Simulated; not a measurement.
Runs of the program on CrB2. The structure is hexagonal, space group P6/mmm (No. 191). Conventional cell: a = 2.970 Å, b = 2.970 Å, c = 3.070 Å, α = 90.00°, β = 90.00°, γ = 120.00°. Around Cr (site symmetry 6/mmm) lie 12 B at 2.30 Å. Around B (site symmetry -6m2) lie 3 B at 1.71 Å.

```tsv
potentials or basis	cutoff (eV)	basis error allowed	pressure (GPa)	moment (μB)
all-electron LAPW, non-relativistic	295	0.002 eV/atom	(a)	1.18
all-electron PAW datasets made for the crystal	360	-	-11.4	1.15
all-electron LAPW, inner shells corrected to Dirac's equation	295	0.002 eV/atom	-11.4	1.15
all-electron LAPW, scalar-relativistic	295	0.002 eV/atom	-11.4	1.15
```

Alike in all rows: task band structure; level PBEsol; spin collinear, ferromagnetic start; cell as given; k mesh 10 × 10 × 9; smearing fermi-dirac 0.05 eV.

Fill in the values left out.

(a) -10.1.

Caveats: a cell with one magnetic atom can't hold antiferromagnetic order, which such compounds often take.

The runs don't all hold the same shells in valence.

Timing: 4 timed runs behind this (PBEsol band structure; inputs of 3 atoms) needed 3 to 4.2 s of wall time each, on 4 threads of AMD EPYC 9R45 (Zen 5). The hosts were shared with other jobs. The program was a development build.
